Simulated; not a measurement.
# What DFT gives for Na$_{3}$PS$_{3}$O

```
CELL_PARAMETERS angstrom
4.77825 5.80107 0.00000
4.77825 -5.80107 0.00000
0.00000 0.00000 -5.96099
ATOMIC_POSITIONS crystal
O 0.80300 0.19700 0.38860
O 0.19700 0.80300 0.88860
S 0.61910 0.38090 0.72790
S 0.38090 0.61910 0.22790
Na 0.31500 0.08340 0.75050
Na 0.68500 0.91660 0.25050
Na 0.91660 0.68500 0.75050
Na 0.08340 0.31500 0.25050
S 0.68940 0.95480 0.77470
S 0.31060 0.04520 0.27470
S 0.04520 0.31060 0.77470
S 0.95480 0.68940 0.27470
P 0.79400 0.20600 0.64500
P 0.20600 0.79400 0.14500
Na 0.36840 0.63160 0.70620
Na 0.63160 0.36840 0.20620
```

Single point with r2SCAN, no spin polarisation. Cutoff 500 eV, PAW datasets, 4×4×5 Γ-centred k mesh, fermi-dirac filling (width 0.1 eV).

- Band edges: Within 0.7 eV of the edges, the states project mainly on S p (92 %) below the gap and on S p (37 %) and P s (21 %) above it.
- Charges: Bader charges in e: Na +0.88, P +2.24, S -1.10, O -1.58. In the mean P gives up most and O takes most.
- Forces: The largest is on S3 (and as large on other atoms): 0.17 eV/Å, components (0.00, 0.17, 0.00). It makes 14° with the line to a nearest neighbour, P13 at 2.09 Å, pointing towards it.
- Formation energy: -1.41 eV an atom against the elements' usual phases (free molecules for gases, crystals otherwise, with no correction for O₂ or N₂), so it is bound against them; other compounds may still compete. Relaxing would lower it.
- Stress: The pressure is -0.8 GPa (compression positive), so with the atoms held at these fractions the cell would first shrink.
- Electronic structure: The gap on the k mesh is 3.39 eV; the mesh may miss the band edges, so the true gap of this level can be smaller.

Origin: a database entry at a rescaled volume. Caveats: an odd or shifted mesh can miss the band edges, so this level's true gap may be smaller.

Cost: the run behind this (16 atoms in its input) took 6 min (wall time) on one thread (processor not recorded). The program was a development build.
